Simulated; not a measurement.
# Ta2O5: the cost of one run

Method: DFT r2SCAN, scalar-relativistic, plane waves, PAW.

1 further run of the same task is left out (set aside as unsound or not needed). Runs told in other sessions of the task aren't counted.

## 1. The starting structure

The structure is orthorhombic, space group Cmmm (No. 65). Conventional cell: a = 3.838 Å, b = 13.034 Å, c = 3.858 Å, α = 90.00°, β = 90.00°, γ = 90.00°. Around Ta (site symmetry m2m) lie 6 O at 1.90 to 2.21 Å. O (site symmetry m2m) has 2 Ta at 1.93 Å in its first shell of neighbours. Around O (site symmetry m2m) lie 3 Ta at 1.99 to 2.21 Å. O (site symmetry mmm) has 2 Ta at 1.90 Å in its first shell of neighbours.

Structure file:

```cif
data_structure
_symmetry_space_group_name_H-M 'Cmmm'
_symmetry_Int_Tables_number 65
_cell_length_a 3.8379
_cell_length_b 13.0344
_cell_length_c 3.8579
_cell_angle_alpha 90.000
_cell_angle_beta 90.000
_cell_angle_gamma 90.000
_cell_volume 192.99
loop_
_atom_site_label
_atom_site_type_symbol
_atom_site_symmetry_multiplicity
_atom_site_Wyckoff_symbol
_atom_site_fract_x
_atom_site_fract_y
_atom_site_fract_z
_atom_site_occupancy
Ta1 Ta 4 i 0.50000 0.85433 0.00000 1
O1 O 4 j 0.50000 0.85060 0.50000 1
O2 O 4 i 0.00000 0.81493 0.00000 1
O3 O 2 b 0.50000 0.00000 0.00000 1
```

It goes back to an entry of the Materials Project, which need not be the stable form.

This cell was relaxed beforehand with the same method: volume 13.78 Å³/atom, gap on the mesh 2.69 eV.

## 2. The reference: the undisturbed cell on the scan's mesh

Input file input.yaml:

```yaml
crystal:
  lattice:
    - [3.8377679959, 0.0, -0.0303382739]
    - [0.0, 3.8579101176, 0.0]
    - [-1.868782301, 0.0, 6.5321541572]
  atoms:
    - { symbol: Ta, position: [0.6456676884, 0.0, 0.7914242706] }
    - { symbol: Ta, position: [0.3543323116, 0.0, 0.2085757294] }
    - { symbol: O, position: [0.6492941207, 0.5, 0.7988981407] }
    - { symbol: O, position: [0.3507058793, 0.5, 0.2011018593] }
    - { symbol: O, position: [0.1850583547, 0.0, 0.8702266246] }
    - { symbol: O, position: [0.8149416453, 0.0, 0.1297733754] }
    - { symbol: O, position: [0.5, 0.0, 0.5] }
basis:
  ecutwfc: 500
kpoints:
  mp_grid: { grid: [6, 6, 4] }
hamiltonian:
  xc: r2scan
scf:
  occupations: { method: gaussian, width: 0.05 }
output:
  forces: true
  stress: true
  eigenvalues: true
  write_density: true
  write_potential: true
  elf: true
  volumetric_format: npy
```

Command:

```console
$ dft run input.yaml --threads 2 --pin off --max-ram 5120MiB --backend cpu --events-out ev --progress --plain --runs-dir out
```

What time and memory should one allow on 2 threads of Intel Xeon 6975P-C (Granite Rapids), shared host?

About 9.2 s, with a peak of 0.7 GiB.
